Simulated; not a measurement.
BaPb3: what symmetry allows forces and stress to be

```yaml
crystal:
  lattice:
    - [5.08602, -0.30743, 0.30743]
    - [-0.30743, 5.08602, 0.30743]
    - [0.30743, 0.30743, 5.08602]
  atoms:
    - { symbol: Ba, position: [0.01337, 0.01337, 0.98663] }
    - { symbol: Pb, position: [0.99764, 0.48303, 0.49404] }
    - { symbol: Pb, position: [0.50596, 0.99764, 0.51697] }
    - { symbol: Pb, position: [0.48303, 0.50596, 0.00236] }
```

Method: DFT PBEsol, scalar-relativistic, plane waves, PAW.

Plane waves to 420 eV, a k mesh through Γ of 9×9×9 on the computed 4-atom cell and Gaussian smearing (0.10 eV); no spin polarisation.

This distorted cell has space group R3, with 3 operations.

Question: Without a calculation: in which directions can each atom feel a force?

Answer: A force must be left unchanged by every operation that keeps its atom in place, so it lies in the space that those operations leave fixed. Atoms that the group maps onto each other feel forces of one size.
| atom | site symmetry | operations at the site | equivalent to atom | allowed force (Cartesian) |
| --- | --- | --- | --- | --- |
| Ba1 | 3. | 3 | 1 | along (0.58, 0.58, -0.58) |
| Pb2 | 1 | 1 | 2 | any direction |
| Pb3 | 1 | 1 | 2 | any direction |
| Pb4 | 1 | 1 | 2 | any direction |

That leaves 4 independent force components of 12, tied by 1 condition that the forces sum to zero, so 3 remain. A relaxation in this cell that keeps the symmetry moves the atoms in these directions alone.

Question: And the stress tensor?

Answer: It must be invariant under the point group, which leaves 2 independent components: xx = yy, xx = zz, yy = zz, yz = xz. Further linear relations between components hold in this frame.

Question: Do the computed values obey this?

Answer: Yes. Forces (eV/Å):
```
Ba1 -0.583 -0.583  0.583
Pb2 -0.094  0.461 -0.216
Pb3  0.216 -0.094 -0.461
Pb4  0.461  0.216  0.094
```

Stress (GPa, compression positive, xx yy zz yz xz xy): 0.98 0.98 0.98 -2.56 -2.56 2.56. The program imposes the same operations on density, forces and stress, so this confirms the analysis and is no independent test of the calculation.

Spin–orbit coupling is left out, which can shift energies with elements as heavy as these.

The PBEsol single point behind this (4 atoms in its input) took 53 s (wall time) on one thread (processor not recorded). Command: `dft run input.yaml --threads 1 --pin off --max-ram 1331MiB --backend cpu --events-out ev --progress --plain --runs-dir out`. The program was a development build.
